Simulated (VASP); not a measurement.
A run of VASP 6.6.1 is set up as follows.

File INCAR:

```
SYSTEM = BiB2P
  ALGO = Fast
  EDIFF = 1E-7
  ENCUT = 520
  GGA = PE
  ISIF = 2
  ISMEAR = 0
  LASPH = .True.
  LCHARG = .False.
  LREAL = .False.
  LWAVE = .False.
  NBANDS = 21
  NELM = 100
  PREC = Accurate
  SIGMA = 0.02
```

KPOINTS

```
k-points
0
Gamma
  10 10 8
  0 0 0
```

POSCAR

```
BiB2P
1.0
    3.5269711954      0.0000000000      0.0000000000
    0.0000000000      3.5269711954      0.0000000000
    0.0000000000      0.0000000000      5.1404131325
B P Bi
2 1 1
Direct
    0.5000000000      0.0000000000      0.7728585659
    0.0000000000      0.5000000000      0.2271414341
    0.0000000000      0.0000000000      0.0000000000
    0.5000000000      0.5000000000      0.5000000000
```

Potentials or basis: VASP PAW PBE potentials, release 64 (B, P, Bi_d).

The run is started by

```sh
$ cat potpaw_PBE.64/B/POTCAR potpaw_PBE.64/P/POTCAR potpaw_PBE.64/Bi_d/POTCAR > POTCAR
$ mpirun -np 1 vasp_std > vasp.out
```

Task: Estimate the band gap on the k mesh.

Result: 0.58 eV, indirect (least direct gap 0.76 eV).

Task: Predict the largest force.

Result: 1.878 eV/Å.

Stress tensor (GPa, compression positive):
```
 1.24  0.00  0.00
 0.00  1.24  0.00
 0.00  0.00 -1.35
```

Caveat: spin-orbit coupling is left out, which as a rule narrows the gap of such compounds by several tenths of an eV; forces of over 1 eV/Å show positions far from the minimum, so gaps and moduli don't describe the material at rest. A k mesh can miss the band edges.

Run time: the PBE single point behind this (4 atoms in its input) took 83 s on one MPI rank of Intel Xeon Platinum 8559C (Emerald Rapids). The host was shared with other jobs.
